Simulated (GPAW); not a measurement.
Runs of GPAW 26.7.0 on Zr. Symmetry: P6_3/mmc, No. 194, hexagonal system. Conventional cell: a = 3.232 Å, b = 3.232 Å, c = 5.147 Å, α = 90.00°, β = 90.00°, γ = 120.00°. Around Zr (site symmetry -6m2) lie 12 Zr at 3.18 to 3.23 Å. 

```tsv
task	level	potentials or basis	cell	k mesh	cutoff (eV)	eigensolver	maxiter	mixer	hybrids on these orbitals	optimizer	other keys	mesh quality	gap on the mesh (eV)	pressure (GPa)
electron localisation function	BLYP	PAW data sets generated in the run's folder for this functional, pw	as given	9 × 9 × 5	600	davidson	150	pulay beta=0.02 nmaxold=8 weight=100.0	-	-	-	not flagged	none	3.2
one-shot levels on a semilocal density	PBE	GPAW PAW data sets (gpaw-data 1.2.1), pw	as given	6 × 6 × 3	500	-	150	-	["HSE06", "YS-PBE0", "EXX"]	-	-	coarse	none	(a)
relaxation of cell and atoms	r2SCAN+D3(BJ)	GPAW PAW data sets (gpaw-data 1.2.1), pw	relaxed	7 × 7 × 4	600	-	150	-	-	FIRE	-	not flagged	none	0.0
one-shot levels on a semilocal density	LDA	the program's PAW data sets (release 1.2.1) made for this functional, pw	as given	6 × 6 × 3	500	-	150	-	["HSE06", "YS-PBE0", "PBE0"]	-	-	coarse	none	-6.6
Fermi surface	BLYP	PAW data sets generated in the run's folder for this functional, pw	as given	9 × 9 × 5	600	davidson	50	pulay beta=0.02 nmaxold=8 weight=100.0	-	-	several, not listed	not flagged	none	3.2
```

Alike in all rows: no spin polarisation; smearing fermi-dirac 0.05 eV.

Q: Estimate the missing entries.

A: (a) 0.1.

Caveats: some runs use coarse meshes; the cutoff is short for stress and forces, so pressures can be off by a GPa or more (some runs); one-shot exact exchange on a metal's smeared states is rough (some runs); the real-space grid changes only in steps as the cell moves (some runs); the PAW data sets were made with another functional, which shifts forces and pressure a little (some runs); pairwise dispersion overbinds metals, which lowers pressure and volume (some runs).

A k mesh can miss the band edges, and the runs leave out spin-orbit coupling on Zr.

A gap of «none» marks a metal or a gap under the smearing width.

Run times: 5 timed runs behind this took 55 s to 17 min of wall time each (median 3.2 min), on one thread of Arm Neoverse V1 or Arm Neoverse V2. Of these: r2SCAN+D3(BJ) cell relaxation, 3.2 min. The hosts were shared with other jobs.
